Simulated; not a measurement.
**TiAg: the effect of functional**

Crystal: TiAg.

```xyz
4
Lattice="2.9038 0.0000 0.0000 0.0000 2.9038 0.0000 0.0000 0.0000 8.1327" Properties=species:S:1:pos:R:3 pbc="T T T"
Ag    1.4519    0.0000    5.0972
Ag    0.0000    1.4519    3.0355
Ti    1.4519    0.0000    0.9476
Ti    0.0000    1.4519    7.1851
```

The cell comes from a database or a generator and needn't be the stable form of this composition.

Alike in all runs:

```yaml
Program: an electronic-structure code
Task: band structure
Potentials_or_basis: all-electron LAPW, scalar-relativistic
Cutoff: 220 eV
Density_cutoff: 881 eV
Basis_error_allowed: 0.002 eV/atom
k_mesh: 9 × 9 × 4
Occupations: fermi-dirac, width 0.05 eV
Spin: no spin polarisation
```

Q: One run gave: pressure -3.7 GPa; largest force 0.13 eV/Å. Which functional did it use?
A. PBEsol
B. r2SCAN
C. LDA

A: A.

| functional | pressure (GPa) | largest force (eV/Å) |
| --- | --- | --- |
| PBEsol | -3.7 | 0.13 |
| LDA | -8.0 | 0.15 |
| r2SCAN | -0.3 | 0.16 |

Not every run made on this cell is shown here.

Wall times with 4 atoms in the input: LDA band structure, 22 s; PBEsol band structure, 22 s; r2SCAN band structure, 27 s. They ran on 2 threads of Arm Neoverse V2. Each time covers all that its run computed. The hosts were shared with other jobs. The program was a development build.
